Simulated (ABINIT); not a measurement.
# TePb (Fm-3m) in ABINIT: a series of runs

Aim: see how the results for TePb move with the level of theory and the settings. Levels: revPBE, AM05, LDA, BP86. Tasks: equation of state, band structure.

Program: ABINIT 10.8.3 (patched build). These are calculated values, not measurements. Logs are shortened: lines on timing, memory, paths and dates and some standing lists are left out, and cuts for length are marked. The log counts tension as positive stress, the text compression.

**The experiment to reproduce.**

A printed reference work, monograph reports, for a bulk crystal of TePb at 4.2 K: band gap 0.19 eV (direct).

How close the calculation comes is told below.

## (1) Starting point

The structure is cubic, space group Fm-3m (No. 225). Conventional cell: a = 6.462 Å, b = 6.462 Å, c = 6.462 Å, α = 90.00°, β = 90.00°, γ = 90.00°. Around Pb (site symmetry m-3m) lie 6 Te at 3.23 Å. Te (site symmetry m-3m) has 6 Pb at 3.23 Å as nearest neighbours.

## (2) Equation of state, revPBE

run.abi reads:

```
# Datasets: one volume each
ndtset 7
getwfk -1
scalecart1 3*0.9795861087
scalecart2 3*0.9864848297
scalecart3 3*0.9932883884
scalecart4 3*1.0000000000
scalecart5 3*1.0066227096
scalecart6 3*1.0131594038
scalecart7 3*1.0196128224

# Pseudopotentials
pp_dirpath "./"
pseudos "Pb.GGA_PBE-JTH_sp.xml, Te.GGA_PBE-JTH.xml"

# Structure
acell 4.56932402 4.56932402 4.56932402 Angstrom
rprim
     0.0000000000     0.7071067812     0.7071067812
     0.7071067812     0.0000000000     0.7071067812
     0.7071067812     0.7071067812     0.0000000000
ntypat 2
znucl 82 52
natom 2
typat 1 2
xred
     0.0000000000     0.0000000000     0.0000000000
     0.5000000000     0.5000000000     0.5000000000

# Plane-wave basis
ecut 15.0
pawecutdg 30.0

# k points
kptopt 1
ngkpt 7 7 7
nshiftk 1
shiftk 0.0 0.0 0.0

# Exchange and correlation
ixc 14

# Bands and occupations
nband 9
occopt 3
tsmear 0.05 eV

# SCF cycle
nstep 100
tolvrs 1.0e-9

# Output
iomode 3
prtwf 1
prtden 0
prteig 0
prtebands 0
```

Potentials or basis: JTH PAW PBE v2.0 sp.

Launch:

```bash
> abinit run.abi > log 2>&1
```

run.abo:

```text
.Version 10.8.3 of ABINIT
 DATASET    1 : space group Fm -3 m (#225); Bravais cF (face-center cubic)
================================================================================
 Values of the parameters that define the memory need for DATASET  1.
     intxc =       0    ionmov =       0      iscf =      17    lmnmax =      13
     lnmax =       5     mgfft =      30  mpssoang =       3    mqgrid =    3001
     natom =       2  nloc_mem =       2    nspden =       1   nspinor =       1
    nsppol =       1      nsym =      48    n1xccc =       1    ntypat =       2
    occopt =       3   xclevel =       2
       mpw =        1209          nfft =       27000          nkpt =          20
 PAW method is used; the additional fine FFT grid is defined by:
   mgfftf=        45    nfftf =     91125
================================================================================
================================================================================
[... 71 lines left out ...]
 DATASET    7 : space group Fm -3 m (#225); Bravais cF (face-center cubic)
================================================================================
 Values of the parameters that define the memory need for DATASET  7.
     intxc =       0    ionmov =       0      iscf =      17    lmnmax =      13
     lnmax =       5     mgfft =      32  mpssoang =       3    mqgrid =    3001
     natom =       2  nloc_mem =       2    nspden =       1   nspinor =       1
    nsppol =       1      nsym =      48    n1xccc =       1    ntypat =       2
    occopt =       3   xclevel =       2
       mpw =        1356          nfft =       32768          nkpt =          20
 PAW method is used; the additional fine FFT grid is defined by:
   mgfftf=        45    nfftf =     91125
================================================================================
================================================================================

--------------------------------------------------------------------------------
------------- Echo of variables that govern the present computation ------------
--------------------------------------------------------------------------------
 -outvars: echo values of preprocessed input variables --------
            acell      8.6347709783E+00  8.6347709783E+00  8.6347709783E+00 Bohr
              amu      2.07200000E+02  1.27600000E+02
             ecut      1.50000000E+01 Hartree
           getwfk          -1
              ixc          14
           jdtset        1    2    3    4    5    6    7
         kptrlatt        7    0    0      0    7    0      0    0    7
          kptrlen1     5.92095119E+01
          kptrlen2     5.96264940E+01
          kptrlen3     6.00377242E+01
          kptrlen4     6.04433968E+01
          kptrlen5     6.08436959E+01
          kptrlen6     6.12387959E+01
          kptrlen7     6.16288625E+01
            natom           2
            nband           9
           ndtset           7
            ngfft1         30      30      30
            ngfft2         30      30      30
            ngfft3         30      30      30
            ngfft4         32      32      32
            ngfft5         32      32      32
            ngfft6         32      32      32
            ngfft7         32      32      32
          ngfftdg          45      45      45
             nkpt          20
            nstep         100
             nsym          48
           ntypat           2
           occopt           3
        pawecutdg      3.00000000E+01 Hartree
         pawxcdev           0
           prtden           0
        prtebands           0
           prteig           0
            rprim1     0.0000000000E+00  6.9267198023E-01  6.9267198023E-01
                       6.9267198023E-01  0.0000000000E+00  6.9267198023E-01
                       6.9267198023E-01  6.9267198023E-01  0.0000000000E+00
            rprim2     0.0000000000E+00  6.9755011263E-01  6.9755011263E-01
                       6.9755011263E-01  0.0000000000E+00  6.9755011263E-01
                       6.9755011263E-01  6.9755011263E-01  0.0000000000E+00
            rprim3     0.0000000000E+00  7.0236095512E-01  7.0236095512E-01
                       7.0236095512E-01  0.0000000000E+00  7.0236095512E-01
                       7.0236095512E-01  7.0236095512E-01  0.0000000000E+00
            rprim4     0.0000000000E+00  7.0710678120E-01  7.0710678120E-01
                       7.0710678120E-01  0.0000000000E+00  7.0710678120E-01
                       7.0710678120E-01  7.0710678120E-01  0.0000000000E+00
            rprim5     0.0000000000E+00  7.1178974407E-01  7.1178974407E-01
                       7.1178974407E-01  0.0000000000E+00  7.1178974407E-01
                       7.1178974407E-01  7.1178974407E-01  0.0000000000E+00
            rprim6     0.0000000000E+00  7.1641188486E-01  7.1641188486E-01
                       7.1641188486E-01  0.0000000000E+00  7.1641188486E-01
                       7.1641188486E-01  7.1641188486E-01  0.0000000000E+00
            rprim7     0.0000000000E+00  7.2097514092E-01  7.2097514092E-01
                       7.2097514092E-01  0.0000000000E+00  7.2097514092E-01
                       7.2097514092E-01  7.2097514092E-01  0.0000000000E+00
          spgroup         225
           tolvrs      1.00000000E-09
           tsmear      1.83746611E-03 Hartree
            typat      1  2
           useylm           1
           xangst1     0.0000000000E+00  0.0000000000E+00  0.0000000000E+00
                       3.1650427173E+00  3.1650427173E+00  3.1650427173E+00
           xangst2     0.0000000000E+00  0.0000000000E+00  0.0000000000E+00
                       3.1873324848E+00  3.1873324848E+00  3.1873324848E+00
           xangst3     0.0000000000E+00  0.0000000000E+00  0.0000000000E+00
                       3.2093147830E+00  3.2093147830E+00  3.2093147830E+00
           xangst4     0.0000000000E+00  0.0000000000E+00  0.0000000000E+00
                       3.2310000000E+00  3.2310000000E+00  3.2310000000E+00
           xangst5     0.0000000000E+00  0.0000000000E+00  0.0000000000E+00
                       3.2523979748E+00  3.2523979748E+00  3.2523979748E+00
           xangst6     0.0000000000E+00  0.0000000000E+00  0.0000000000E+00
                       3.2735180337E+00  3.2735180337E+00  3.2735180337E+00
           xangst7     0.0000000000E+00  0.0000000000E+00  0.0000000000E+00
                       3.2943690292E+00  3.2943690292E+00  3.2943690292E+00
            xcart1     0.0000000000E+00  0.0000000000E+00  0.0000000000E+00
                       5.9810639124E+00  5.9810639124E+00  5.9810639124E+00
            xcart2     0.0000000000E+00  0.0000000000E+00  0.0000000000E+00
                       6.0231854685E+00  6.0231854685E+00  6.0231854685E+00
            xcart3     0.0000000000E+00  0.0000000000E+00  0.0000000000E+00
                       6.0647259916E+00  6.0647259916E+00  6.0647259916E+00
            xcart4     0.0000000000E+00  0.0000000000E+00  0.0000000000E+00
                       6.1057051129E+00  6.1057051129E+00  6.1057051129E+00
            xcart5     0.0000000000E+00  0.0000000000E+00  0.0000000000E+00
                       6.1461414248E+00  6.1461414248E+00  6.1461414248E+00
            xcart6     0.0000000000E+00  0.0000000000E+00  0.0000000000E+00
                       6.1860525520E+00  6.1860525520E+00  6.1860525520E+00
            xcart7     0.0000000000E+00  0.0000000000E+00  0.0000000000E+00
                       6.2254552229E+00  6.2254552229E+00  6.2254552229E+00
             xred      0.0000000000E+00  0.0000000000E+00  0.0000000000E+00
                       5.0000000000E-01  5.0000000000E-01  5.0000000000E-01
            znucl       82.00000   52.00000

================================================================================

 chkinp: Checking input parameters for consistency, jdtset=   1.

 chkinp: Checking input parameters for consistency, jdtset=   2.
[... 40 lines left out ...]
 getcut: wavevector=  0.0000  0.0000  0.0000  ngfft=  45  45  45
         ecut(hartree)=     30.000   => boxcut(ratio)=   2.10976

--- Pseudopotential description ------------------------------------------------
- pspini: atom type   1  psp file is ./Pb.GGA_PBE-JTH_sp.xml
 Pseudopotential format is: paw10
 basis_size (lnmax)=  5 (lmn_size= 13), orbitals=   0   0   1   1   2
 Spheres core radius: rc_sph= 2.91365156
 Shapefunction is SIN type: shapef(r)=[sin(pi*r/rshp)/(pi*r/rshp)]**2
 Radius for shape functions =  2.21205640
 Compensation charge density is not taken into account in XC energy/potential

- pspini: atom type   2  psp file is ./Te.GGA_PBE-JTH.xml
 Pseudopotential format is: paw10
 basis_size (lnmax)=  4 (lmn_size=  8), orbitals=   0   0   1   1
 Spheres core radius: rc_sph= 2.31107438
 Shapefunction is SIN type: shapef(r)=[sin(pi*r/rshp)/(pi*r/rshp)]**2
 Radius for shape functions =  2.10488624
 Compensation charge density is not taken into account in XC energy/potential

   1.51012653E+03                                ecore*ucvol(ha*bohr**3)
--------------------------------------------------------------------------------

[... 1238 lines left out ...]
-Cartesian components of stress tensor (GPa)         [Pressure=  6.5159E-01 GPa]
- sigma(1 1)= -6.51589124E-01  sigma(3 2)=  0.00000000E+00
- sigma(2 2)= -6.51589124E-01  sigma(3 1)=  0.00000000E+00
- sigma(3 3)= -6.51589124E-01  sigma(2 1)=  0.00000000E+00

== END DATASET(S) ==============================================================
================================================================================

 -outvars: echo values of variables after computation  --------
            acell      8.6347709783E+00  8.6347709783E+00  8.6347709783E+00 Bohr
           etotal1    -1.1975369270E+01
           etotal2    -1.1977273685E+01
           etotal3    -1.1978789903E+01
           etotal4    -1.1979957935E+01
           etotal5    -1.1980813774E+01
           etotal6    -1.1981388656E+01
           etotal7    -1.1981710424E+01
            fcart1    -0.0000000000E+00 -0.0000000000E+00 -0.0000000000E+00
                      -0.0000000000E+00 -0.0000000000E+00 -0.0000000000E+00
            fcart2    -0.0000000000E+00 -0.0000000000E+00 -0.0000000000E+00
                      -0.0000000000E+00 -0.0000000000E+00 -0.0000000000E+00
            fcart3    -0.0000000000E+00 -0.0000000000E+00 -0.0000000000E+00
                      -0.0000000000E+00 -0.0000000000E+00 -0.0000000000E+00
            fcart4    -0.0000000000E+00 -0.0000000000E+00 -0.0000000000E+00
                      -0.0000000000E+00 -0.0000000000E+00 -0.0000000000E+00
            fcart5    -0.0000000000E+00 -0.0000000000E+00 -0.0000000000E+00
                      -0.0000000000E+00 -0.0000000000E+00 -0.0000000000E+00
[... 38 lines left out ...]
                       0.0000000000E+00  0.0000000000E+00  0.0000000000E+00
           xangst1     0.0000000000E+00  0.0000000000E+00  0.0000000000E+00
                       3.1650427173E+00  3.1650427173E+00  3.1650427173E+00
           xangst2     0.0000000000E+00  0.0000000000E+00  0.0000000000E+00
                       3.1873324848E+00  3.1873324848E+00  3.1873324848E+00
           xangst3     0.0000000000E+00  0.0000000000E+00  0.0000000000E+00
                       3.2093147830E+00  3.2093147830E+00  3.2093147830E+00
           xangst4     0.0000000000E+00  0.0000000000E+00  0.0000000000E+00
                       3.2310000000E+00  3.2310000000E+00  3.2310000000E+00
           xangst5     0.0000000000E+00  0.0000000000E+00  0.0000000000E+00
                       3.2523979748E+00  3.2523979748E+00  3.2523979748E+00
           xangst6     0.0000000000E+00  0.0000000000E+00  0.0000000000E+00
                       3.2735180337E+00  3.2735180337E+00  3.2735180337E+00
           xangst7     0.0000000000E+00  0.0000000000E+00  0.0000000000E+00
                       3.2943690292E+00  3.2943690292E+00  3.2943690292E+00
             xred      0.0000000000E+00  0.0000000000E+00  0.0000000000E+00
                       5.0000000000E-01  5.0000000000E-01  5.0000000000E-01
 Calculation completed.
```

Wall time 54 s (1 thread of Arm Neoverse V1, shared host); peak memory 0.14 GiB.

Results:

```yaml
Equilibrium_volume: "36.39 Å³/atom (rough: see the caveat)"
Bulk_modulus: 36 GPa (rough)
```

Energy against volume, from the lowest point:
```csv
volume (Å³/atom),energy (meV/atom)
31.706,86.28
32.380,60.36
33.055,39.74
33.730,23.84
34.404,12.20
35.079,4.38
35.753,0.00
```

Caveat: pressures at fixed basis lie under the slope of the energies; this odd mesh misses L, where the gap lies, so gap, dielectric constants and Born charges aren't listed; the minimum lies near or beyond the end of the volumes run; the PAW data sets were made with another functional, which shifts forces and pressure a little; this set keeps more shells in the core, which shifts pressures and gaps.

(Continued in part 2 of 2.)
